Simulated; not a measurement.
# BeSe: equation of state with PBE

BeSe:

```
Se Be
1.0
     0.00000    2.53500    2.53500
     2.53500    0.00000    2.53500
     2.53500    2.53500    0.00000
Se Be
1 1
Direct
  0.75000 0.75000 0.75000
  0.00000 0.00000 0.00000
```

* Program: an electronic-structure code
* Task: equation of state
* Functional: PBE
* Potentials or basis: built-in PAW
* Cutoff: 420 eV
* Density cutoff: 1680 eV
* k mesh: 9 × 9 × 9
* Occupations: fermi-dirac, width 0.05 eV
* Spin: no spin polarisation

```yaml
Equilibrium_volume: "17.35 Å³/atom (rough: see the caveat)"
Bulk_modulus: 75 GPa (rough)
```

Energy against volume, from the lowest point:
```tsv
volume (Å³/atom)	energy (meV/atom)
15.313	68.66
15.639	46.82
15.965	29.66
16.290	16.77
16.616	7.74
16.942	2.26
17.268	0.00
```

All runs of the series together: 6.2 s on 2 threads of Arm Neoverse V1, with other jobs on the host.

Caveat: the minimum lies near or beyond the end of the volumes run.
